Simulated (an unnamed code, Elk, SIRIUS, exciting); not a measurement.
# TiAl: 4 runs at one level of theory

```
Ti Al
1.0
     3.17906    0.00000    0.00000
     0.00000    3.17906    0.00000
     0.00000    0.00000    3.17906
Ti Al
1 1
Cartesian
  0.0000 0.0000 0.0000
  1.5895 1.5895 1.5895
```

The cell comes from a database or a generator and needn't be the stable form of this composition.

Alike in all runs: task equation of state; functional PBEsol; k mesh 8 × 8 × 8; occupations fermi-dirac, width 0.05 eV; no spin polarisation; no spin-orbit coupling.

```csv
program and potentials,plane-wave cutoff (eV),notes,equilibrium volume (Å³/atom),bulk modulus (GPa)
"exciting, all-electron LAPW+lo, shipped species files, valence relativity iora*",-,-,15.73,118.4
"Elk, all-electron APW+lo, large basis",-,-,15.73,118.3
"unnamed code, all-electron LAPW, scalar-relativistic",-,-,?,?
"SIRIUS, PseudoDojo 0.4.1 PBEsol standard (scalar relativistic)",1152,-,15.73,118.7
```

Estimate from the other rows what the run with the unnamed code, all-electron LAPW, scalar-relativistic gave.

Equilibrium volume 15.73 Å³/atom; bulk modulus 118.2 GPa. The other rows, which needn't bracket it: equilibrium volume 15.73; bulk modulus 118.3 to 118.7.

The unnamed code was a development build.
